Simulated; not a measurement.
**Two states of GdSe**

```yaml
crystal:
  lattice:
    - [2.91024, 2.91024, 5.82049]
    - [5.82049, 2.91024, 2.91024]
    - [2.91024, 5.82049, 2.91024]
  atoms:
    - { symbol: Gd, position: [0.00000, 0.00000, 0.00000] }
    - { symbol: Gd, position: [0.50000, 0.50000, 0.50000] }
    - { symbol: Se, position: [0.25000, 0.25000, 0.25000] }
    - { symbol: Se, position: [0.75000, 0.75000, 0.75000] }
```

Single point with PBE, with U_eff = 7.34 eV on Gd f (all-electron-ortho-atomic projectors). Cutoff 420 eV, PAW datasets, 6×6×6 Γ-centred k mesh, fermi-dirac filling (width 0.1 eV).

State A: Gd1 down, Gd2 down (collinear spin). State B: Gd1 up, Gd2 down (collinear spin).

Problem. Compare the two self-consistent states.

Solution. State B is lower by 14.9 meV an atom at zero smearing; in free energy at this smearing B lies -13.8 meV an atom from A.

```csv
state,free energy (meV/atom),largest moment in a small sphere (μB),net moment (μB/cell),gap on mesh (eV),pressure (GPa),largest force (eV/Å)
A,13.8,7.08,14.38,metal,1.0,0.00
B,0.0,7.13,0.00,metal,1.0,0.00
```

Origin: a database entry at a rescaled volume.

Of two timed runs behind this (inputs of 4 atoms), the shorter needed 46 s of wall time and the longer 3 min, on one thread (processor not recorded). The program was a development build.
